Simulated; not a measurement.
2 trial structures of SiS2

2 cells of SiS2 were relaxed with r2SCAN+rVV10 in a PAW code. Computed values for non-magnetic cells; some structures come from databases, others from prototypes and may be hypothetical.

- 3R-MoS2 type: space group R3m (No. 160), trigonal; a = 3.227 Å, c = 18.030 Å in the conventional setting, 18.06 Å³ an atom. Around Si lie 6 S at 2.36 Å; around S lie 3 Si at 2.36 Å.
- database Ibam (6 atoms): it is orthorhombic, Ibam (No. 72); a = 5.487 Å, b = 9.636 Å, c = 5.523 Å in the conventional setting, 24.34 Å³ an atom. Si is surrounded by 4 S at 2.13 Å; S is surrounded by 2 Si at 2.13 Å.

Energies are counted from the lowest cell, each relaxed with the functional named (k spacing about 0.3 1/Å); gaps are on the r2SCAN+rVV10 cells (d direct, i indirect).
```tsv
structure	space group	volume (Å³/atom)	E, r2SCAN+rVV10 (meV/atom)	E, PBE-D3(BJ) (meV/atom)	E, PBE-D4 (meV/atom)	gap, PBE (eV)	gap, r2SCAN (eV)	gap, HSE06 (eV)	gap, PBE0 (eV)
3R-MoS2 type	R3m	18.06	587	472	473	0.09 i (T → (0.200, 0.200, -0.300))	0.35 i (T → (0.203, 0.203, -0.312))	0.77 i (T → (0.203, 0.203, -0.312))	1.47 i (T → (0.203, 0.203, -0.312))
database Ibam (6 atoms)	Ibam	24.34	0	0	0	2.73 i (Σ₀–Γ (0.20) → G₀–X (0.50))	3.12 i (Σ₀–Γ (0.18) → (0.411, 0.417, -0.417))	3.83 i (Σ₀–Γ (0.18) → (0.411, 0.417, -0.417))	4.57 i (Σ₀–Γ (0.18) → (0.411, 0.417, -0.417))
```

Among these cells the lowest with r2SCAN+rVV10 is database Ibam (6 atoms), 587 meV an atom below the next, 3R-MoS2 type. Other structures, not computed here, could lie lower. PBE-D3(BJ), PBE-D4 agree on the lowest cell. The start from another database entry ended in the same structure as one of these cells.

Against database Ibam (6 atoms) (HSE06 gap 3.83 eV): 3R-MoS2 type -3.06 eV at -25.8 % volume.

Where an edge lies off the special points, it is a point of the mesh or the k point where a search put PBE's edge or least direct gap, reused for the other functionals, whose own edges may lie a little apart.

Gaps or overlaps of about a tenth of an eV are at the limit of these meshes: between the points read a gap can be smaller or closed.

Coordinates of k points refer to the reciprocal vectors of the primitive cell of the runs.

The meshes of the hybrids are coarse, so their gaps aren't converged to the digits shown.

Timing: 19 timed runs behind this (inputs of 3 to 6 atoms) needed 6 s to 10 min of wall time each (median 35 s), on 2 threads of AMD EPYC 7R13 (Zen 3), where recorded, plus one NVIDIA H100 GPU for 2 of the runs. For example: PBE band structure (3 runs), 6 to 15 s each on 2 threads; r2SCAN single point (2 runs), 8 to 35 s each on 2 threads; r2SCAN+rVV10 relaxation (3 runs), 52 s to 4 min each on 2 threads; PBE0 single point (2 runs), 80 s to 9.2 min each on 2 threads, plus one NVIDIA H100 GPU for one of the runs. Each time covers all that its run computed. Some hosts were shared, and the program was a development build.
